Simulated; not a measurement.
The cell is MgCdTe2 (P-4m2) from a database of computed structures; cell and atoms were relaxed with r2SCAN. The symmetry is P-4m2 (No. 115, tetragonal); conventional cell a = 4.613 Å, c = 6.486 Å, 34.50 Å³ an atom. Around Mg lie 4 Te at 2.80 Å; around Cd lie 4 Te at 2.84 Å; around Te lie 2 Mg at 2.80 Å and 2 Cd at 2.84 Å.

The questions ask for values computed with a plane-wave code on this geometry. (Simulation; no magnetic order is allowed.)

Given (6×6×4 mesh): PBE gives a direct gap of 1.46 eV at Γ.

(1) What does PBE+SOC give for the gap (6×6×4 mesh)?

(2) Estimate the gap with PBE0 on 4×4×4.

(3) Roughly how does the cost of the HSE06 run (4×4×4) compare with r2SCAN's (6×6×4)?

(4) How strongly does the crystal screen a field with clamped ions (r2SCAN)?

(5) What fraction of exact exchange does the dielectric-dependent hybrid take (1/ε∞ of PBE, averaged over directions)?

Results:

(1) With PBE+SOC the gap is 1.20 eV and direct, at Γ. The gap differs by -0.26 eV from PBE's.

(2) The PBE0 gap is direct at Γ: 2.94 eV. The gap differs by +1.48 eV from PBE's.

(3) About 11 times as much (2.9 core-minutes against 16 core-seconds, on 2 threads of Intel(R) Xeon(R) 6975P-C (Granite Rapids), with other jobs on the host).

(4) ε∞: 6.07 along x and y, 6.01 along z. Born charges, averaged over directions: Mg +1.93, Cd +2.19, Te -2.06 e.

(5) 0.146.

Only the levels marked +SOC include spin-orbit coupling.

The meshes of the hybrids are coarse, so their gaps aren't converged to the digits shown.
